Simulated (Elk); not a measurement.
# Core levels of YCu

```yaml
crystal:
  lattice:
    - [3.45812, 0.00000, 0.00000]
    - [0.00000, 3.45812, 0.00000]
    - [0.00000, 0.00000, 3.45812]
  atoms:
    - { symbol: Y, position: [0.00000, 0.00000, 0.00000] }
    - { symbol: Cu, position: [0.50000, 0.50000, 0.50000] }
```

Atoms are numbered in the order listed.

Conventional cell: a = 3.458 Å, b = 3.458 Å, c = 3.458 Å, α = 90.00°, β = 90.00°, γ = 90.00°. Y (atom 1) is surrounded by 8 Cu at 2.99 Å. Cu (atom 2) has 8 Y at 2.99 Å as nearest neighbours.

Structure from Materials Project entry mp-712 (possibly hypothetical), not relaxed further.

The calculation used Elk 11.2.3 with local patches, DFT, PBE, all-electron APW+lo, Dirac cores, scalar-relativistic bands.

Numerical set-up: a Γ-centred 8×8×8 k mesh, Fermi–Dirac smearing of 0.0816 eV, R·Kmax = 8 on the mean sphere radius, lmax = 10, no spin polarisation; no run of a second program bears this one out, and levels, gaps and moments can depend on Elk's basis and start.

Levels are Kohn–Sham eigenvalues in eV below the Fermi level. Cores are solved by the Dirac equation on point nuclei, without Breit or QED terms; the bands are scalar-relativistic. These are initial-state values: measured binding energies are usually larger (except deep s levels of the heaviest atoms), while splittings and shifts carry over better.

Y1 (sphere radius 2.60 bohr, 36.82 e inside): 1s 16855.0, 2s 2304.7, 2p1/2 2103.3, 2p3/2 2026.6, 3s 363.37, 3p1/2 289.29, 3p3/2 277.30, 3d3/2 146.99, 3d5/2 144.84
Cu2 (sphere radius 2.40 bohr, 28.18 e inside): 1s 8847.3, 2s 1060.81, 2p1/2 929.06, 2p3/2 908.57, 3s 112.90

Question: What are the spin–orbit splittings of the core shells of Cu2?

Answer: 2p 20.5 eV.

Shifts from these values (positive: deeper below the Fermi level) under changes of the run:

```json
{"change": "volume scaled by 0.9405", "Y1 1s (eV)": "-0.23", "Y1 3d5/2 (eV)": "-0.22", "Cu2 1s (eV)": "+0.13", "Cu2 3s (eV)": "+0.15"}
{"change": "functional PBEsol", "Y1 1s (eV)": "?", "Y1 3d5/2 (eV)": "?", "Cu2 1s (eV)": "-8.20", "Cu2 3s (eV)": "-0.33"}
{"change": "volume scaled by 1.03", "Y1 1s (eV)": "+0.11", "Y1 3d5/2 (eV)": "+0.11", "Cu2 1s (eV)": "-0.06", "Cu2 3s (eV)": "-0.07"}
{"change": "functional revPBE", "Y1 1s (eV)": "+0.93", "Y1 3d5/2 (eV)": "+0.01", "Cu2 1s (eV)": "+0.74", "Cu2 3s (eV)": "+0.10"}
```

Question: Fill in "Y1 3d5/2 (eV)" for the row "functional PBEsol".

Answer: -0.07.

Question: Fill in "Y1 1s (eV)" for the row "functional PBEsol".

Answer: -11.46.

Cost: 5 timed runs behind this (inputs of 2 atoms) needed 17 to 44 s of wall time each (median 25 s), on one thread (processor not recorded). Launch command of the longest: `OMP_NUM_THREADS=1 elk`.
